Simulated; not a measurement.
**Equation of state of NbRu under PBEsol**

It takes space group Pm-3m (No. 221, cubic). The conventional cell has a = 3.184 Å, b = 3.184 Å, c = 3.184 Å, α = 90.00°, β = 90.00°, γ = 90.00°. Ru (site symmetry m-3m) is surrounded by 8 Nb at 2.76 Å. Around Nb (site symmetry m-3m) lie 8 Ru at 2.76 Å.

The cell was scaled at fixed shape and fractions and run with an electronic-structure code, all-electron LAPW, scalar-relativistic; PBEsol, k mesh 8 × 8 × 8 on the cell of 2 atoms, fermi-dirac occupations of 0.05 eV, no spin polarisation, no spin-orbit coupling. Energies are those that the program minimises, any entropy of the smearing included. For a metal such a mesh isn't converged to the digits shown.

| V (Å³/atom) | energy over the lowest row (meV/atom) |
| --- | --- |
| 15.1711 | 4.95 |
| 15.4939 | 0.00 |
| 15.8167 | 5.57 |
| 16.1395 | 20.58 |
| 16.4623 | ? |
| 16.7850 | 75.10 |
| 17.1078 | 112.93 |

Task: Fit the third-order Birch-Murnaghan form, give V0, B0 and B′, and predict the energy left open.

Result: With y = (V0/V)^(2/3), E = E0 + (9 V0 B0/16) [(y - 1)³ B′ + (y - 1)² (6 - 4y)]. Least squares through the rows shown give V0 = 15.4785 Å³/atom, E0 = -0.02 meV, B0 = 251.8 GPa (1 eV/Å³ = 160.218 GPa) and B′ = 4.29, with a largest miss of 0.01 meV. At V = 16.4623 the form with these constants gives 44.05 meV; the run gave 44.06 meV an atom.

Timing: the PBEsol equation of state behind this (2 atoms in its input) took 1.7 min (wall time) on one thread of Arm Neoverse V2. The host was shared with other jobs. The program was a development build.
